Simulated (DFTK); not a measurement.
Write the native input for DFTK 0.8.2 that does the following.

| Property | Result |
| --- | --- |
| Task | single point |
| Functional | PBE |
| Potentials or basis | in-house norm-conserving set (PBE, scalar relativistic) |
| Cutoff | 925 eV |
| k mesh | 9 × 9 × 9 |
| Occupations | fermi-dirac, width 0.05 eV |
| Spin | no spin polarisation |
| Valence electrons | Al 3, Ir 17 |
| SCF tolerance on the density | 1e-06 |

The system is AlIr.

```
Ir Al
1.0
     2.99455    0.00000    0.00000
     0.00000    2.99455    0.00000
     0.00000    0.00000    2.99455
Ir Al
1 1
Direct
  0.50000 0.50000 0.50000
  0.00000 0.00000 0.00000
```

The cell comes from a database or a generator and needn't be the stable form of this composition.

One way to write it, as run:

run.jl

```julia
using DFTK
using PseudoPotentialData
using Unitful, UnitfulAtomic
using LinearAlgebra, Printf
include("save.jl")
disable_threading()

# lattice vectors are the columns
lattice = austrip(1u"Å") * [    2.99455485            0.0            0.0;
                      0.0     2.99455485            0.0;
                      0.0            0.0     2.99455485]
symbols   = [:Ir, :Al]
positions = [[0.5, 0.5, 0.5],
             [0.0, 0.0, 0.0]]
pseudopotentials = Dict(:Al => "Al.upf", :Ir => "Ir.upf")
elements = Dict(s => ElementPsp(s, pseudopotentials; rcut=10.0) for s in unique(symbols))
atoms    = [elements[s] for s in symbols]

build_model(lattice, positions; symmetries=true) =
    model_DFT(lattice, atoms, positions;
              functionals=PBE(),
              temperature=austrip(0.05u"eV"),
              smearing=Smearing.FermiDirac(),
              symmetries)
Ecut  = 34.0  # hartree
kgrid = [9, 9, 9]
tol   = 1e-6
to_GPa = ustrip(uconvert(u"GPa", 1u"hartree/bohr^3"))

model = build_model(lattice, positions)
basis = PlaneWaveBasis(model; Ecut, kgrid)
display(basis)
scfres = self_consistent_field(basis;
                               tol,
                               nbandsalg=AdaptiveBands(model; n_bands_converge=15))
display(scfres.energies)
@printf "Fermi level: %.6f eV\n" ustrip(auconvert(u"eV", something(scfres.εF, NaN)))
forces = compute_forces_cart(scfres)
println("Forces (eV/Å)")
for (s, f) in zip(symbols, forces)
    @printf "%-3s %12.6f %12.6f %12.6f\n" s ustrip.(auconvert.(u"eV/Å", f))...
end
stress = compute_stresses_cart(scfres)
println("Stress (GPa)")
display(round.(stress * to_GPa; digits=4))
println("Levels at the first k-point (eV): ", round.(ustrip.(auconvert.(u"eV", scfres.eigenvalues[1][1:scfres.n_bands_converge])); digits=4))
save_scf!(scfres; forces, stress)
```

Potentials or basis: in-house norm-conserving set (PBE, scalar relativistic).

Command:

```console
$ julia --threads=1 run.jl  # save.jl only writes the numbers to a file and isn't shown; printed stress counts tension as positive; times include loading and compiling
```

It gave:

```
Pressure               : 5.0 GPa
Band gap on the k mesh : none (metal or under the smearing width)
```

It took 54 s on 1 thread of Intel(R) Xeon(R) 6975P-C (Granite Rapids), with other jobs on the host, peak memory 1.6 GiB.
